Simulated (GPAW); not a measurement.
Set up this calculation in GPAW 26.7.0, as an ASE script.

| Property | Result |
| --- | --- |
| Task | relaxation of cell and atoms |
| Functional | PBEsol |
| Potentials or basis | PAW data sets generated in the run's folder for this functional |
| Cutoff | 800 eV |
| Basis | pw |
| k mesh | 7 × 7 × 4 |
| Occupations | fermi-dirac, width 0.05 eV |
| Spin | no spin polarisation |
| Target pressure | 10 GPa |
| Maxiter | 150 |
| Optimizer | BFGS |
| Fmax | 0.02 eV/Å |
| Max steps | 60 |
| Target pressure | 10 GPa |
| Convergence | density=1e-05 forces=0.0001 |

AlN:

```xyz
4
Lattice="3.1130 0.0000 0.0000 -1.5565 2.6959 0.0000 0.0000 0.0000 4.9810" Properties=species:S:1:pos:R:3 pbc="T T T"
Al    1.5565    0.8986    2.4905
Al    0.0000    1.7973    0.0000
N     1.5565    0.8986    4.3833
N     0.0000    1.7973    1.8928
```

These files were run (other wordings do the same):

run.py

```python
from ase import Atoms
from ase.filters import FrechetCellFilter
from ase.io import write
from ase.optimize import BFGS
from ase.units import GPa
from gpaw import GPAW, PW, setup_paths

setup_paths.insert(0, '.')

atoms = Atoms(['Al', 'Al', 'N', 'N'],
              cell=[[3.113, 0.0, 0.0],
                    [-1.5565, 2.695937082, 0.0],
                    [0.0, 0.0, 4.981]],
              scaled_positions=[[0.6666666667, 0.3333333333, 0.5],
                                [0.3333333333, 0.6666666667, 0.0],
                                [0.6666666667, 0.3333333333, 0.88],
                                [0.3333333333, 0.6666666667, 0.38]],
              pbc=True)

calc = GPAW(mode=PW(800),
            xc='PBEsol',
            kpts={'size': (7, 7, 4), 'gamma': True},
            occupations={'name': 'fermi-dirac', 'width': 0.05},
            nbands=18,
            convergence={'density': 1e-05, 'forces': 0.0001},
            maxiter=150,
            txt='gpaw.txt')
atoms.calc = calc
opt = BFGS(FrechetCellFilter(atoms, scalar_pressure=10 * GPa), trajectory='relax.traj', logfile='-')
done = opt.run(fmax=0.02, steps=60)
calc.write('gs.gpw')
write('result.traj', atoms)
print('Converged:', done)
print('Cell:', atoms.cell.cellpar().round(4))
print('Volume:', round(atoms.get_volume(), 4))
print(atoms.get_scaled_positions().round(5))
```

Potentials or basis: PAW data sets generated in the run's folder for this functional, pw.

Launch:

```bash
$ gpaw-setup -f PBEsol Al N
$ OMP_NUM_THREADS=1 python run.py
```

Results of the run:

The relaxed volume is 10.04 Å³/atom and the relaxed cell is a = 3.075 Å, b = 3.075 Å, c = 4.904 Å, α = 90.00°, β = 90.00°, γ = 120.00°. The space group after relaxing (to 0.05 Å) is P6_3mc (No. 186) and the energy change on relaxing (the enthalpy is what falls) is +15.2 meV/atom. The ionic steps are 7. The pressure after relaxing is 10.0 GPa and the band gap on the k mesh is 4.46 eV, direct.

Caveat: the real-space grid changes only in steps as the cell moves.

Run time: 66 s on 1 thread of Intel(R) Xeon(R) 6975P-C (Granite Rapids), with other jobs on the host, peak memory 0.25 GiB.
